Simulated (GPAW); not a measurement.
C:

```
C
1.0
     0.00000    1.78337    1.78337
     1.78337    0.00000    1.78337
     1.78337    1.78337    0.00000
C
2
Direct
  0.75000 0.75000 0.75000
  0.50000 0.50000 0.50000
```

This isn't the form of C at room conditions, which is graphite.

```yaml
Program: GPAW 26.7.0
Task: relaxation of cell and atoms
Functional: BLYP
Potentials_or_basis: PAW data sets generated in the run's folder for this functional
Cutoff: 800 eV
Basis: pw
k_mesh: 13 × 13 × 13
Occupations: fermi-dirac, width 0.05 eV
Spin: no spin polarisation
```

At the start: pressure 10.6 GPa; volume 5.67 Å³/atom.

Question: Where does the relaxation end?

Answer: Over 3 steps the energy falls by 5.3 meV/atom and the volume is 5.81 Å³/atom (+2.5 %); space group Fd-3m (No. 227, to 0.05 Å).

Step by step:
```tsv
step	energy change (eV)	largest force (eV/Å)	pressure (GPa)	volume (Å³)
1	0.0000	0.0000	10.60	11.34
2	-0.0056	0.0000	7.04	11.44
3	-0.0107	0.0000	0.15	11.62
```

Final structure:
```
C
1.0
     0.00000    1.79791    1.79791
     1.79791    0.00000    1.79791
     1.79791    1.79791    0.00000
C
2
Direct
  0.75000 0.75000 0.75000
  0.50000 0.50000 0.50000
```

The cell as given is a measured one (5.67 Å³/atom); BLYP puts the equilibrium volume +2.5 % from it, thermal expansion not counted.

Caveat: the real-space grid changes only in steps as the cell moves.

Timing: the BLYP cell relaxation behind this (2 atoms in its input) took 34 s on one thread of Arm Neoverse V1. The host was shared, so the time is rough.
